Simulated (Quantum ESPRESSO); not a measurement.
Here is a Quantum ESPRESSO 7.5 calculation.

scf.in

```
&CONTROL
  calculation = 'scf'
  prefix = 'pwscf'
  outdir = './tmp'
  pseudo_dir = './pseudo'
/
&SYSTEM
  ibrav = 0
  nat = 2
  ntyp = 2
  ecutwfc = 44
  nbnd = 9
  occupations = 'smearing'
  smearing = 'fd'
  degauss = 0.00367493
  force_symmorphic = .true.
/
&ELECTRONS
  conv_thr = 4d-10
  electron_maxstep = 120
  mixing_beta = 0.5
/
ATOMIC_SPECIES
P     30.9738 P.upf
Al    26.9815 Al.upf
CELL_PARAMETERS angstrom
   0.0000000000    2.7255000000    2.7255000000
   2.7255000000    0.0000000000    2.7255000000
   2.7255000000    2.7255000000    0.0000000000
ATOMIC_POSITIONS crystal
P      0.7500000000    0.7500000000    0.7500000000
Al     0.0000000000    0.0000000000    0.0000000000
K_POINTS automatic
12 12 12 0 0 0
```

File nscf.in:

```
&CONTROL
  calculation = 'nscf'
  prefix = 'pwscf'
  outdir = './tmp'
  pseudo_dir = './pseudo'
/
&SYSTEM
  ibrav = 0
  nat = 2
  ntyp = 2
  ecutwfc = 44
  nbnd = 34
  occupations = 'fixed'
  force_symmorphic = .true.
/
&ELECTRONS
  conv_thr = 1d-08
  diago_full_acc = .true.
  diago_thr_init = 1d-06
/
ATOMIC_SPECIES
P     30.9738 P.upf
Al    26.9815 Al.upf
CELL_PARAMETERS angstrom
   0.0000000000    2.7255000000    2.7255000000
   2.7255000000    0.0000000000    2.7255000000
   2.7255000000    2.7255000000    0.0000000000
ATOMIC_POSITIONS crystal
P      0.7500000000    0.7500000000    0.7500000000
Al     0.0000000000    0.0000000000    0.0000000000
K_POINTS automatic
12 12 12 0 0 0
```

Potentials or basis: PseudoDojo 0.4.1 SR PBEsol standard.

The run is started by

```sh
$ OMP_NUM_THREADS=1 pw.x -in scf.in > scf.out
$ OMP_NUM_THREADS=1 pw.x -in nscf.in > nscf.out
```

**Question.** What does it give for the band gap on the k mesh, mean-field level?

**Answer.** 1.43 eV, indirect (least direct gap 3.21 eV).

**Measured values to compare with.**

From a printed reference work, data compilation, for a bulk crystal of AlP at 4.2 K: band gap 2.505 eV (indirect).

Against the measured gap of AlP, 2.505 eV (indirect; 4.2 K; a printed reference work, data compilation), the calculated 1.43 eV is off by -1.08 eV. The value is that of PBEsol on a finite k mesh, which can miss the band edges, without temperature or zero-point motion. Semilocal functionals fall short of measured gaps as a rule.

Timing: the PBEsol single point behind this (2 atoms in its input) took 25 s on one thread of Arm Neoverse V2. The host was shared, so the time is rough.
